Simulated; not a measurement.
## Bands of EuSe

```
Eu Se
1.0
     0.00000    3.08900    3.08900
     3.08900    0.00000    3.08900
     3.08900    3.08900    0.00000
Eu Se
1 1
Direct
  0.00000 0.00000 0.00000
  0.50000 0.50000 0.50000
```

Atoms are numbered in the order listed.

The cell is COD entry 1537358, as deposited and not checked against the literature; nothing was relaxed. It is an old determination, and later ones may differ.

Where the f shell is localised, expect the real compound to differ from this run without U.

The magnetic state is the one reached from the start moments; no search over orders was made, so it needn't be the ground state.

No spin–orbit coupling, which matters for the heavy atoms here.

All numbers below come from DFT, PBE, all-electron LAPW, scalar-relativistic.

Settings: a Γ-centred 12×12×12 k mesh, Fermi–Dirac smearing of 0.08 eV, basis error target 0.5 meV/atom, spin-polarised from start moments Eu1 7 μB, ending with a cell moment of 6.98 μB.

Points in fractions of the reciprocal vectors of this cell: Γ (0, 0, 0), X (0.5, 0, 0.5), U (0.625, 0.25, 0.625), K (0.375, 0.375, 0.75), L (0.5, 0.5, 0.5), W (0.5, 0.25, 0.75). The path joins them by straight lines in the order Γ–X–U–K–Γ–L–W–X; legs that retrace an earlier one aren't tabulated. Energies are in eV from the Fermi level.

Problem. Metal or insulator at this level of theory?

Solution. No gap opens: metallic or semimetallic.

Problem. Tabulate bands 23 to 28 of the spin-down channel, counted from the lowest band of the run, along the path.

Solution. 
```
k (1/Å)  point  band 23  band 24  band 25  band 26  band 27  band 28
   0.00      Γ    -2.30    -2.30    -2.30     1.03     1.75     1.75
   0.15           -2.68    -2.35    -2.35     1.32     1.58     1.94
   0.29           -3.37    -2.47    -2.47     1.21     1.73     2.45
   0.44           -3.90    -2.60    -2.60     0.79     2.12     2.94
   0.58           -4.12    -2.69    -2.69     0.41     2.53     3.18
   0.73           -4.04    -2.74    -2.74     0.12     2.94     3.43
   0.87           -3.83    -2.76    -2.76    -0.06     3.25     3.64
   1.02      X    -3.71    -2.76    -2.76    -0.12     3.33     3.74
   1.07           -3.71    -2.80    -2.78    -0.09     3.37     3.76
   1.12           -3.70    -2.90    -2.80     0.01     3.48     3.83
   1.17           -3.69    -3.04    -2.85     0.16     3.65     3.92
   1.22           -3.68    -3.22    -2.91     0.35     3.85     3.97
   1.27           -3.66    -3.41    -2.98     0.58     3.89     4.00
   1.33           -3.63    -3.61    -3.06     0.84     3.79     4.02
   1.38      U    -3.80    -3.60    -3.13     1.12     3.66     3.96
   1.47           -3.89    -3.57    -3.19     1.33     3.43     3.97
   1.55           -3.97    -3.52    -3.26     1.66     3.01     3.95
   1.64           -4.02    -3.46    -3.34     2.07     2.54     3.95
   1.73           -4.02    -3.46    -3.34     2.07     2.54     3.95
   1.82           -3.97    -3.52    -3.26     1.66     3.01     3.95
   1.91           -3.89    -3.57    -3.19     1.33     3.43     3.97
   2.00      K    -3.80    -3.60    -3.13     1.12     3.66     3.96
   2.15           -4.26    -3.47    -3.32     2.09     3.15     3.67
   2.31           -4.47    -3.40    -3.28     2.61     3.04     3.23
   2.46           -4.37    -3.32    -3.04     2.15     2.75     2.88
   2.62           -3.97    -3.10    -2.78     1.84     2.33     2.44
   2.77           -3.35    -2.77    -2.53     1.70     1.93     2.01
   2.92           -2.66    -2.45    -2.36     1.37     1.71     1.81
   3.08      Γ    -2.30    -2.30    -2.30     1.03     1.75     1.75
   3.20           -2.53    -2.38    -2.38     1.27     1.77     1.82
   3.33           -3.06    -2.59    -2.59     1.55     2.04     2.04
   3.46           -3.65    -2.84    -2.84     1.64     2.38     2.38
   3.58           -4.19    -3.09    -3.09     1.80     2.81     2.81
   3.71           -4.62    -3.29    -3.29     2.07     3.29     3.29
   3.83           -4.89    -3.42    -3.42     2.39     3.74     3.74
   3.96      L    -4.98    -3.46    -3.46     2.58     3.94     3.94
   4.06           -4.94    -3.46    -3.45     2.56     3.67     3.91
   4.16           -4.81    -3.46    -3.42     2.50     3.32     3.90
   4.27           -4.60    -3.46    -3.38     2.42     2.95     3.94
   4.37           -4.35    -3.45    -3.35     2.33     2.62     4.00
   4.47           -4.09    -3.45    -3.35     2.27     2.39     3.98
   4.58           -3.85    -3.44    -3.39     2.22     2.25     3.86
   4.68      W    -3.74    -3.44    -3.44     2.21     2.21     3.79
   4.75           -3.69    -3.52    -3.35     1.71     2.71     3.77
   4.82           -3.59    -3.58    -3.24     1.24     3.19     3.73
   4.90           -3.64    -3.40    -3.11     0.81     3.59     3.67
   4.97           -3.67    -3.18    -2.99     0.44     3.60     3.86
   5.04           -3.69    -2.98    -2.88     0.14     3.52     3.97
   5.11           -3.71    -2.82    -2.80    -0.05     3.40     3.79
   5.19      X    -3.71    -2.76    -2.76    -0.12     3.33     3.74
```

The run behind this (2 atoms in its input) took 2.3 min of wall time on one thread of Arm Neoverse V1. The command was `dft run input.yaml --threads 1 --pin off --max-ram 3072MiB --backend cpu --events-out ev --progress --plain --runs-dir out`. The host was shared, so the time is rough. The program was a development build.
